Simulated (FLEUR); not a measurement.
# IrRu (P-6m2) in FLEUR: notebook, part 2 of 2

FLEUR MaX-R8.1 (later development tree).

### Step 3. Equation of state, r2SCAN, 13.09 Å³/atom (volume scaled by 0.94)

Changes to inp.xml since step 2:

```diff
@@ -6,3 +6,3 @@
    <calculationSetup>
-      <cutoffs Kmax="4.28" Gmax="13.3" GmaxXC="13.3" numbands="0"/>
+      <cutoffs Kmax="4.41" Gmax="13.7" GmaxXC="13.7" numbands="0"/>
       <scfLoop itmax="80" minDistance="0.0001" maxIterBroyd="30" imix="Anderson" alpha="0.05" precondParam="0.0" spinf="2.0" sdNocoIR="T"/>
@@ -27,3 +27,3 @@
       <xi:include xmlns:xi="http://www.w3.org/2001/XInclude" href="sym.xml"> </xi:include>
-      <bulkLattice scale="1.0">
+      <bulkLattice scale="0.9795861087">
          <bravaisMatrix>
@@ -37,3 +37,3 @@
       <species name="Iridium (Ir)" element="Ir" atomicNumber="77">
-         <mtSphere radius="2.4" gridPoints="793" logIncrement="0.017"/>
+         <mtSphere radius="2.33" gridPoints="793" logIncrement="0.017"/>
          <atomicCutoffs lmax="10" lnonsphr="10"/>
@@ -55,3 +55,3 @@
       <species name="Ruthenium (Ru)" element="Ru" atomicNumber="44">
-         <mtSphere radius="2.29" gridPoints="757" logIncrement="0.017"/>
+         <mtSphere radius="2.22" gridPoints="757" logIncrement="0.017"/>
          <atomicCutoffs lmax="9" lnonsphr="9"/>
```

Potentials or basis: all-electron, FLAPW.

Run with:

```sh
$ inpgen -f crystal.txt -profile fastHighL
$ # inp.xml edited to the form shown
$ fleur_MPI
```

Log:

```text
Welcome to FLEUR        (www.flapw.de)
      MaX-Release 8.1          (www.max-centre.eu)
 func_ids         498         497         498         497
 MetaGGA potential functional detected - V_tau will be computed
 Auxiliary Potential for radial basis: exchange=         117  correlation=         130
The functional 'Re-regularized SCAN exchange by Furness et al' is an exchange functional, it belongs to the 'MGGA' family and is defined in the reference(s):
[1] J. W. Furness, A. D. Kaplan, J. Ning, J. P. Perdew, and J. Sun.,  J. Phys. Chem. Lett. 11, 8208-8215 (2020)
[2] J. W. Furness, A. D. Kaplan, J. Ning, J. P. Perdew, and J. Sun.,  J. Phys. Chem. Lett. 11, 9248-9248 (2020)
The functional 'Re-regularized SCAN correlation by Furness et al' is a correlation functional, it belongs to the 'MGGA' family and is defined in the reference(s):
[1] J. W. Furness, A. D. Kaplan, J. Ning, J. P. Perdew, and J. Sun.,  J. Phys. Chem. Lett. 11, 8208-8215 (2020)
[2] J. W. Furness, A. D. Kaplan, J. Ning, J. P. Perdew, and J. Sun.,  J. Phys. Chem. Lett. 11, 9248-9248 (2020)
 Using same functional for VXC and EXC
[... 39 lines left out ...]
 Using same functional for VXC and EXC
 Iteration:     3   Distance:      50.88339689 me/bohr^3
The functional 'Hammer, Hansen, and Norskov' is an exchange functional, it belongs to the 'GGA' family and is defined in the reference(s):
[1] B. Hammer, L. B. Hansen, and J. K. Nørskov.,  Phys. Rev. B 59, 7413 (1999)
[... 89 lines left out ...]
The functional 'Hammer, Hansen, and Norskov' is an exchange functional, it belongs to the 'GGA' family and is defined in the reference(s):
[1] B. Hammer, L. B. Hansen, and J. K. Nørskov.,  Phys. Rev. B 59, 7413 (1999)
The functional 'Perdew, Burke & Ernzerhof' is a correlation functional, it belongs to the 'GGA' family and is defined in the reference(s):
[1] J. P. Perdew, K. Burke, and M. Ernzerhof.,  Phys. Rev. Lett. 77, 3865 (1996)
[2] J. P. Perdew, K. Burke, and M. Ernzerhof.,  Phys. Rev. Lett. 78, 1396 (1997)
 Using same functional for VXC and EXC
 Iteration:    17   Distance:       0.00017313 me/bohr^3
The functional 'Hammer, Hansen, and Norskov' is an exchange functional, it belongs to the 'GGA' family and is defined in the reference(s):
[1] B. Hammer, L. B. Hansen, and J. K. Nørskov.,  Phys. Rev. B 59, 7413 (1999)
The functional 'Perdew, Burke & Ernzerhof' is a correlation functional, it belongs to the 'GGA' family and is defined in the reference(s):
[1] J. P. Perdew, K. Burke, and M. Ernzerhof.,  Phys. Rev. Lett. 77, 3865 (1996)
[2] J. P. Perdew, K. Burke, and M. Ernzerhof.,  Phys. Rev. Lett. 78, 1396 (1997)
 Using same functional for VXC and EXC
 Iteration:    18   Distance:       0.00006980 me/bohr^3

 ********************************************************************
 Run finished successfully
 Stop message:
   all done
 ********************************************************************
```

out.xml (last iteration):

```text
<iteration numberForCurrentRun="   18" overallNumber="   18">
         <energyParameters units="Htr">
            <atomicEP atomType="1" spin="1" branch="6s" branchLowest="-2.67" branchHighest="2.40" value="0.4252997279"/>
            <atomicEP atomType="1" spin="1" branch="6p" branchLowest="-1.04" branchHighest="3.47" value="0.5708698665"/>
            <atomicEP atomType="1" spin="1" branch="5d" branchLowest="-9.76" branchHighest="0.99" value="0.5626321061"/>
            <atomicEP atomType="1" spin="1" branch="5f" branchLowest="-1.37" branchHighest="3.16" value="0.8507791996"/>
[... 149 lines left out ...]
            </atomTypeDependentContributions>
            <tkbTimesEntropy value="0.0003667980"/>
            <freeEnergy value="-22388.5518391448"/>
            <extrapolationTo0K value="-22388.5516557458"/>
         </totalEnergy>
         <densityConvergence units="me/bohr^3">
            <chargeDensity spin="1" distance="0.0000698046"/>
         </densityConvergence>
      </iteration>
```

Run time: 100 s. Hardware: 1 thread of Arm Neoverse V1, shared host; peak memory 0.1 GiB.

What came out:

- Free energy: -609223.5316 eV
- Band gap on the k mesh: none (metal or under the smearing width)
- Valence electrons inside the program's atomic spheres: Ir 28.98; Ru 13.85 (radii Ir 2.33, Ru 2.22 bohr)

Caveat: the meta-GGA is that of a development version, with a GGA for the radial functions and cores and without core tails.

### Step 4. Equation of state, r2SCAN, 13.37 Å³/atom (volume scaled by 0.96)

Changes to inp.xml since step 3:

```diff
@@ -27,3 +27,3 @@
       <xi:include xmlns:xi="http://www.w3.org/2001/XInclude" href="sym.xml"> </xi:include>
-      <bulkLattice scale="0.9795861087">
+      <bulkLattice scale="0.9864848297">
          <bravaisMatrix>
```

Run with:

```sh
$ inpgen -f crystal.txt -profile fastHighL
$ # inp.xml edited to the form shown
$ fleur_MPI
```

Wall time 1.7 min (1 thread of Arm Neoverse V1, shared host); peak memory 0.1 GiB.

The run converged. Its results:

* Free energy: -609223.5966 eV
* Band gap on the k mesh: none (metal or under the smearing width)
* Valence electrons inside the program's atomic spheres: Ir 28.94; Ru 13.81 (radii Ir 2.33, Ru 2.22 bohr)

Caveat: the meta-GGA is that of a development version, with a GGA for the radial functions and cores and without core tails.

### Step 5. Equation of state, r2SCAN, 13.92 Å³/atom

Changes to inp.xml since step 4:

```diff
@@ -27,3 +27,3 @@
       <xi:include xmlns:xi="http://www.w3.org/2001/XInclude" href="sym.xml"> </xi:include>
-      <bulkLattice scale="0.9864848297">
+      <bulkLattice scale="1.0000000000">
          <bravaisMatrix>
```

Run with:

```sh
$ inpgen -f crystal.txt -profile fastHighL
$ # inp.xml edited to the form shown
$ fleur_MPI
```

Run time: 2 min. Hardware: 1 thread of Arm Neoverse V1, shared host; peak memory 0.11 GiB.

It converged, with:

| Property | Result |
| --- | --- |
| Free energy | -609223.6377 eV |
| Band gap on the k mesh | none (metal or under the smearing width) |
| Valence electrons inside the program's atomic spheres | Ir 28.86; Ru 13.75 (radii Ir 2.33, Ru 2.22 bohr) |

Caveat: the meta-GGA is that of a development version, with a GGA for the radial functions and cores and without core tails.

### Step 6. Equation of state, r2SCAN, 14.48 Å³/atom (volume scaled by 1.04)

Changes to inp.xml since step 5:

```diff
@@ -27,3 +27,3 @@
       <xi:include xmlns:xi="http://www.w3.org/2001/XInclude" href="sym.xml"> </xi:include>
-      <bulkLattice scale="1.0000000000">
+      <bulkLattice scale="1.0131594038">
          <bravaisMatrix>
```

Potentials or basis: all-electron, FLAPW.

Run with:

```sh
$ inpgen -f crystal.txt -profile fastHighL
$ # inp.xml edited to the form shown
$ fleur_MPI
```

Run time: 2 min. Hardware: 1 thread of Arm Neoverse V1, shared host; peak memory 0.11 GiB.

Results (log left out):

| Property | Result |
| --- | --- |
| Free energy | -609223.5808 eV |
| Band gap on the k mesh | none (metal or under the smearing width) |
| Valence electrons inside the program's atomic spheres | Ir 28.79; Ru 13.69 (radii Ir 2.33, Ru 2.22 bohr) |

Caveat: the meta-GGA is that of a development version, with a GGA for the radial functions and cores and without core tails.

### Step 7. Equation of state, r2SCAN, 14.76 Å³/atom (volume scaled by 1.06)

Changes to inp.xml since step 6:

```diff
@@ -27,3 +27,3 @@
       <xi:include xmlns:xi="http://www.w3.org/2001/XInclude" href="sym.xml"> </xi:include>
-      <bulkLattice scale="1.0131594038">
+      <bulkLattice scale="1.0196128224">
          <bravaisMatrix>
```

Run with:

```sh
$ inpgen -f crystal.txt -profile fastHighL
$ # inp.xml edited to the form shown
$ fleur_MPI
```

Wall time 2.2 min (1 thread of Arm Neoverse V1, shared host); peak memory 0.11 GiB.

It converged, with:

```
Free energy                                           : -609223.5224 eV
Band gap on the k mesh                                : none (metal or under the smearing width)
Valence electrons inside the program's atomic spheres : Ir 28.76; Ru 13.67 (radii Ir 2.33, Ru 2.22 bohr)
```

Caveat: the meta-GGA is that of a development version, with a GGA for the radial functions and cores and without core tails.

### Step 8. Equation of state, r2SCAN

No new run: the results of the series are fitted here.

Results:

- Equilibrium volume: 13.86 Å³/atom
- Bulk modulus at fixed shape and positions: 358 GPa

Energy against volume, from the lowest point:
```
volume (Å³/atom)  energy (meV/atom)
          13.089              53.06
          13.367              20.55
          13.924               0.00
          14.481              28.47
          14.759              57.66
```

Caveat: the meta-GGA is that of a development version, with a GGA for the radial functions and cores and without core tails; the cell was scaled at fixed shape and fractional positions, which overstates the stiffness of a crystal with free parameters, most of all of layers and chains. The run has no spin-orbit coupling, so splittings on Ir are missing.
